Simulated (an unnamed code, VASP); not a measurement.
# Two plane-wave programs on MgF2

The input POSCAR:

```
MgF2
1.0
    3.2448550000      0.0000000000      0.0000000000
    0.0000000000      1.4153585000      3.4956320000
    0.0000000000     -1.4153585000      3.4956320000
Mg F
1 2
Direct
    0.5000000000      0.9871180000      0.9871180000
    0.5000000000      0.7001215000      0.7001215000
    0.0000000000      0.4377610000      0.4377610000
```

The input INCAR.step1:

```
PREC = Accurate
ENCUT = 520
EDIFF = 1E-5
ISMEAR = -1
SIGMA = 0.05
LREAL = False
LASPH = True
NELM = 60
ALGO = Normal
ISIF = 2
LWAVE = True
LCHARG = False
GGA = PE
```

The input INCAR.step2:

```
PREC = Accurate
ENCUT = 520
EDIFF = 1E-6
ISMEAR = -1
SIGMA = 0.05
LREAL = False
LASPH = True
NELM = 60
ALGO = Normal
ISIF = 2
LWAVE = False
LCHARG = False
GGA = PE
LHFCALC = True
HFSCREEN = 0.15
AEXX = 0.25
PRECFOCK = Fast
ISTART = 1
```

File KPOINTS:

```
Automatic mesh
0
Gamma
  4 5 5
```

input.yaml

```yaml
crystal:
  lattice:
    - [3.244855, 0.0, 0.0]
    - [0.0, 1.4153585, 3.495632]
    - [0.0, -1.4153585, 3.495632]
  atoms:
    - { symbol: Mg, position: [0.5, 0.987118, 0.987118] }
    - { symbol: F, position: [0.5, 0.7001215, 0.7001215] }
    - { symbol: F, position: [0.0, 0.437761, 0.437761] }
hamiltonian:
  xc:
    exchange: pbe
    correlation: pbe
    exx: { coeff: 0.25, omega: 0.15 }
  pseudopotentials: { kind: paw }
kpoints:
  mp_grid: { grid: [4, 5, 5] }
scf:
  occupations: { method: fermi_dirac, width: 0.05 }
output:
  forces: true
  stress: true
  eigenvalues: true
  write_density: true
  write_potential: true
  elf: true
  volumetric_format: npy
```

The cell comes from a database or a generator and needn't be the stable form of this composition.

Alike in both runs: task single point; functional HSE(alpha, omega); k mesh 4 × 5 × 5; occupations fermi-dirac, width 0.05 eV; no spin polarisation.

```csv
,VASP,unnamed code
version,VASP 6.6.1,unnamed code
potentials or method,"VASP PAW PBE potentials, release 64 (Mg, F)",unnamed-code PAW
plane-wave cutoff (eV),520,420
valence electrons in the cell,16,24
```

The unnamed code gave:

* gap on the k mesh at the Fermi level (eV): 8.15
* least direct gap on the mesh (eV): 8.62
* pressure (GPa): -3.8
* largest component of the traceless stress (GPa): 0.37
* rms of the force components (eV/Å): 0.022

**Question.** Estimate VASP's values.

**Answer.** gap on the k mesh at the Fermi level (eV): 8.07; least direct gap on the mesh (eV): 8.55; pressure (GPa): -4.3; largest component of the traceless stress (GPa): 0.32; rms of the force components (eV/Å): 0.022.

Atom by atom the forces differ by 0.004 eV/Å (rms over components). The two sets of potentials don't hold the same shells in valence.

Caveats: the k mesh is coarse (spacing up to 0.48 Å⁻¹), so the values aren't converged, least of all with exact exchange; the PAW data sets were made with another functional, which shifts forces and pressure a little (VASP); an odd mesh through Γ misses points on the zone boundary, where band edges often lie (VASP); odd divisions of the mesh miss points on the zone boundary, where band edges often lie, so the gap on the mesh can be too wide (unnamed code); the pressure holds a Pulay correction of +0.3 GPa for the finite cutoff (unnamed code); the PAW data sets come from PBE, with cores solved anew for the run's functional, which leaves a small shift of forces and pressure (unnamed code); the thresholds are loose for stress (unnamed code).

Time and hardware:

|  | VASP | unnamed code |
| --- | --- | --- |
| wall time | not given | 23 s |
| run on | 1 core | 2 threads |
| processor | Intel Xeon Platinum 8488C (Sapphire Rapids) | AMD EPYC 7R13 (Zen 3) |
| GPUs | none | 1 NVIDIA H100 GPU |
| launch command | `mpirun -np 1 vasp_std > vasp.out` | not recorded |

Each time is that of a single run on a host shared with other jobs, which can slow it. A run may also have computed things that aren't shown. The unnamed code was a development build.
